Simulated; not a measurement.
Density of states of Ga$_{3}$Ni$_{2}$ (P-3m1, a = 4.077 Å, b = 4.077 Å, c = 4.917 Å, α = 90.00°, β = 90.00°, γ = 120.00°), in states per eV and primitive cell, averaged over bins of 0.5 eV. The calculation used DFT PBE, scalar-relativistic, plane waves, PAW.

Plane waves to 420 eV, a k mesh through Γ of 12×12×8 on the computed 5-atom cell and Gaussian smearing (0.10 eV); no spin polarisation.

The cell is relaxed at this level. The states (both spins) are summed by tetrahedra on a 18×18×12 mesh at the self-consistent density. Energies are bin centres; the table starts no lower than −8 eV and ends at 6 eV, or lower where the solved bands end.

It is a metal at this level.

| E − E_F (eV) | total | Ni 3d | Ga 4p | Ga 4s | Ni 4s |
| --- | --- | --- | --- | --- | --- |
| -7.80 | 1.04 | 0.04 | 0.37 | 0.53 | 0.08 |
| -7.30 | 1.40 | 0.08 | 0.44 | 0.79 | 0.07 |
| -6.80 | 1.20 | 0.11 | 0.37 | 0.66 | 0.04 |
| -6.30 | 1.24 | 0.16 | 0.40 | 0.62 | 0.03 |
| -5.80 | 1.23 | 0.25 | 0.39 | 0.53 | 0.03 |
| -5.30 | 1.54 | 0.42 | 0.53 | 0.50 | 0.06 |
| -4.80 | 1.25 | 0.36 | 0.51 | 0.28 | 0.08 |
| -4.30 | 1.36 | 0.43 | 0.62 | 0.19 | 0.09 |
| -3.80 | 2.38 | 1.04 | 0.99 | 0.19 | 0.13 |
| -3.30 | 4.62 | 2.85 | 1.46 | 0.14 | 0.12 |
| -2.80 | 5.85 | 4.46 | 1.17 | 0.09 | 0.04 |
| -2.30 | 8.26 | 6.88 | 1.14 | 0.08 | 0.05 |
| -1.80 | 10.75 | 9.76 | 0.78 | 0.05 | 0.05 |
| -1.30 | 6.15 | 5.26 | 0.64 | 0.06 | 0.10 |
| -0.80 | 3.93 | 2.60 | 1.00 | 0.16 | 0.08 |
| -0.30 | 1.74 | 0.89 | 0.63 | 0.12 | 0.04 |
| 0.20 | 1.37 | 0.63 | 0.54 | 0.12 | 0.02 |
| 0.70 | 1.14 | 0.42 | 0.51 | 0.14 | 0.02 |
| 1.20 | 1.90 | 0.61 | 0.77 | 0.42 | 0.04 |
| 1.70 | 1.59 | 0.41 | 0.65 | 0.41 | 0.06 |
| 2.20 | 1.90 | 0.39 | 0.84 | 0.50 | 0.09 |
| 2.70 | 1.71 | 0.27 | 0.78 | 0.46 | 0.10 |
| 3.20 | 1.90 | 0.25 | 0.89 | 0.45 | 0.18 |
| 3.70 | 1.97 | 0.20 | 0.94 | 0.38 | 0.27 |
| 4.20 | 1.94 | 0.16 | 0.96 | 0.31 | 0.29 |
| 4.70 | 2.05 | 0.14 | 1.02 | 0.28 | 0.32 |
| 5.20 | 2.09 | 0.12 | 1.10 | 0.25 | 0.30 |
| 5.70 | 1.96 | 0.09 | 1.06 | 0.19 | 0.27 |

The columns after the total are the main Löwdin projections on the occupied valence shells of the potentials; 1 other is left out. The rest of the total lies in those, in shells that are empty in the free atom, which aren't projected, and between the atoms.

A ferromagnetic start lost its moments in a first run, so spin was left out; other magnetic orders weren't tried.

Cost: 1 run of about 2 core-minutes, on Arm Neoverse V2 (shared hosts).